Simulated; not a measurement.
BaO (P6_3/mmc) from a database of computed structures, relaxed with r2SCAN in a plane-wave code. It is hexagonal, P6_3/mmc (No. 194); conventional cell a = 3.787 Å, c = 6.617 Å, 20.54 Å³ an atom. Around Ba lie 6 O at 2.74 Å; around O lie 6 Ba at 2.74 Å.

The axes x, y and z are those of this cell:
```
CELL_PARAMETERS angstrom
3.78676 0.00000 0.00000
-1.89338 3.27943 0.00000
0.00000 0.00000 6.61673
ATOMIC_POSITIONS crystal
Ba 0.33333 0.66667 0.25000
Ba 0.66667 0.33333 0.75000
O 0.00000 0.00000 0.50000
O 0.00000 0.00000 0.00000
```

Unstrained: With PBE the valence top lies at Γ and the conduction bottom at M, 2.530 eV higher; the smallest vertical gap, at M, is 2.559 eV. With r2SCAN the valence top lies at Γ and the conduction bottom at M, 2.897 eV higher; the smallest vertical gap, at M, is 2.925 eV. HSE06 gives an indirect gap of 3.806 eV, from Γ to M; the least direct gap is 3.844 eV at M. Meshes: PBE 12×12×4, r2SCAN 12×12×4, HSE06 6×6×4. Strains are changes of length per length. After each strain the atoms were relaxed again with r2SCAN within the symmetry that the strain leaves, so tilts or polar shifts that break it weren't tested; points keep the names that they have in the unstrained zone. (Simulation; spin polarisation is off.)

Question: Apply uniaxial -5.99 % along z, other directions held. How far does the gap move, against the unstrained cell?

Answer: PBE: the gap goes from 2.530 to 2.422 eV (-0.108 eV). r2SCAN: the gap goes from 2.897 to 2.783 eV (-0.114 eV). HSE06: the gap goes from 3.806 to 3.708 eV (-0.098 eV). The r2SCAN energy rises by 41.0 meV an atom.

Question: Apply isotropic +1.75 % on every length. How far does the gap move, against the unstrained cell?

Answer: PBE: the gap goes from 2.530 to 2.502 eV (-0.028 eV). r2SCAN: the gap goes from 2.897 to 2.860 eV (-0.037 eV). HSE06: the gap goes from 3.806 to 3.767 eV (-0.039 eV). The r2SCAN energy rises by 12.4 meV an atom.

Question: Apply uniaxial -1.35 % along y, other directions held. How far does the gap move, against the unstrained cell?

Answer: PBE: the gap goes from 2.530 to 2.540 eV (+0.010 eV). r2SCAN: the gap goes from 2.897 to 2.912 eV (+0.015 eV). HSE06: the gap goes from 3.806 to 3.817 eV (+0.011 eV). The r2SCAN energy rises by 1.4 meV an atom.

Question: Estimate what isotropic -1.82 % on every length does to the gap.

Answer: PBE: the gap goes from 2.530 to 2.514 eV (-0.016 eV); the edges move from Γ → M to H → M. r2SCAN: the gap goes from 2.897 to 2.889 eV (-0.008 eV); the edges move from Γ → M to H → M. HSE06: the gap goes from 3.806 to 3.808 eV (+0.002 eV); the edges move from Γ → M to H → M. The r2SCAN energy rises by 15.2 meV an atom.

The runs are scalar-relativistic, without spin-orbit coupling.

The meshes of the hybrids are coarse, so their gaps aren't converged to the digits shown.

Wall time of the runs with 4 atoms in the input: PBE single point (5 runs), 1.4 to 3 s each; r2SCAN single point (5 runs), 3.1 to 6 s each; HSE06 single point (5 runs), 57 to 76 s each. They ran on 4 threads of Intel Xeon Platinum 8488C (Sapphire Rapids). Launch command: `dft run input.yaml --threads 4 --pin off --max-ram 4608MiB --backend cpu --events-out ev --progress --plain --runs-dir out`. Each time covers all that its run computed. The hosts were shared with other jobs. The program was a development build.
